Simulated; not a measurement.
Crystal: YSi2Ir2.

```
Ir Y Si
1.0
    -2.02500    2.02500    4.95250
     2.02500   -2.02500    4.95250
     2.02500    2.02500   -4.95250
Ir Y Si
2 1 2
Direct
  0.25000 0.75000 0.50000
  0.75000 0.25000 0.50000
  0.00000 0.00000 0.00000
  0.62500 0.62500 0.00000
  0.37500 0.37500 0.00000
```

- Program: an electronic-structure code
- Task: single point
- Functional: PBEsol
- Potentials or basis: built-in PAW
- Cutoff: 420 eV (not typed: the program's choice for these potentials)
- k mesh: 9 × 9 × 9
- Occupations: fermi-dirac, width 0.05 eV
- Spin: no spin polarisation

On this cell: pressure 0.3 GPa; largest force 0.829 eV/Å; band gap on the k mesh none (metal or under the smearing width).

The same run follows on a disturbed copy (atoms moved at random, drawn with an rms of 0.05 Å):

```xyz
5
Lattice="-2.0250 2.0250 4.9525 2.0250 -2.0250 4.9525 2.0250 2.0250 -4.9525" Properties=species:S:1:pos:R:3 pbc="T T T"
Ir    2.0439   -0.0116    2.4609
Ir   -0.0260    2.0132    2.5081
Y     0.0211    0.0693   -0.0236
Si    0.0353    0.0118    6.2393
Si   -0.0738    0.0079    3.6771
```

Question: What does the disturbed cell give?

Answer: The energy (extrapolated to zero smearing) moves by +45.0 meV/atom; pressure 3.2 GPa; largest force 2.277 eV/Å; band gap on the k mesh none (metal or under the smearing width).

Forces on the atoms (eV/Å):
```
Ir  -1.448  0.308  0.037
Ir   1.118  0.261 -0.311
Y   -0.181 -0.269  0.259
Si  -0.736 -0.186 -1.886
Si   1.248 -0.113  1.901
```

Stress tensor (GPa, compression positive):
```
 2.36  0.09  3.12
 0.09  3.23 -0.01
 3.12 -0.01  3.89
```

Caveats: the PAW data sets come from PBE, with cores solved anew for the run's functional, which leaves a small shift of forces and pressure.

Run times: of two timed runs behind this (PBEsol single point; inputs of 5 atoms), the shorter took 8.5 s of wall time and the longer 53 s, on one thread of Intel Xeon at 2.3 GHz. Launch command: `dft run input.yaml --threads 1 --pin off --max-ram 3584MiB --backend cpu --events-out ev --progress --plain --runs-dir out`. The hosts were shared, and the program was a development build.
